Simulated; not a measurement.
# H vacancy across 4 hosts

Each run holds one such defect in a supercell of its host and relaxes the ions at the host's lattice; DFT with the program (plane waves and PAW, scalar-relativistic, PBE). A charged cell has a uniform background.

| host | source of the cell | atoms in the cell | neighbours in the host (Å) | after relaxing (Å) | change (%) | gap on the mesh (eV) | absolute moment (μB) |
| --- | --- | --- | --- | --- | --- | --- | --- |
| AlH3 (Pnnm) | COD | 47 | 2 Al at 1.68–1.71 | 1.68–1.73 | +0.5 | 0.8 | 1.0 |
| AlH3 (R-3c) | COD | 31 | 2 Al at 1.71 | 1.68 | -1.9 | 0.2 | 1.0 |
| LiH (Fm-3m, rock salt) | MP | 53 | 6 Li at 2.01 | 2.06 | +2.7 | 1.0 | 1.0 |
| LiH (Fm-3m, rock salt, cell charge +1) | MP | 53 | 6 Li at 2.01 | 2.20 | +9.3 | 2.7 | run without spin |
| NaH (Fm-3m, rock salt, cell charge +1) | MP | 53 | 6 Na at 2.39 | ? | ? | ? | run without spin |
| BaH2 (Pnma, cell charge +1) | COD | 23 | 4 Ba at 2.50–2.68 | 2.64–2.84 | +4.4 | 2.6 | run without spin |

**Question.** Estimate the withheld values for NaH (Fm-3m, rock salt, cell charge +1).

**Answer.** after relaxing (Å): 2.58; change (%): +8.1; gap on the mesh (eV): 3.0. The neighbours move outwards in 4 and inwards in 1 of the 6 cells, and by less than 0.7 % in the rest. The change is +9.3 % in LiH (Fm-3m, rock salt, cell charge +1) at one end and -1.9 % in AlH3 (R-3c) at the other. The cells differ in charge, which moves the neighbours as the host does.

A straight line through the other 5 rows, relaxed distance = -0.209 + 1.138 × host's bond length (rms miss 0.06 Å), gives 2.51 Å for host's bond length = 2.39, inside the range of the rows; the run gives 2.58 Å, no farther from the line than the rows themselves. The cell charge of the withheld row differs from that of most others, which moves the distance too.

The perfect cells hold 24 to 54 atoms, so the defects feel their images. The atoms started on their sites, so minima off the site may be missed. Runs in which the defect rebuilt its surroundings (a neighbour moved by more than 0.75 Å, or the shell split) are left out, so the table shows the tamer cases.

Run times: 6 timed runs behind this (inputs of 23 to 53 atoms) took 43 s to 6.8 min of wall time each (median 2.1 min), on one thread of Arm Neoverse V1 or Arm Neoverse V2. Launch command of the longest: `dft run input.yaml --threads 1 --pin off --max-ram 3072MiB --backend cpu --events-out ev --progress --plain --runs-dir out`. The machines were shared, and the program was a development build.
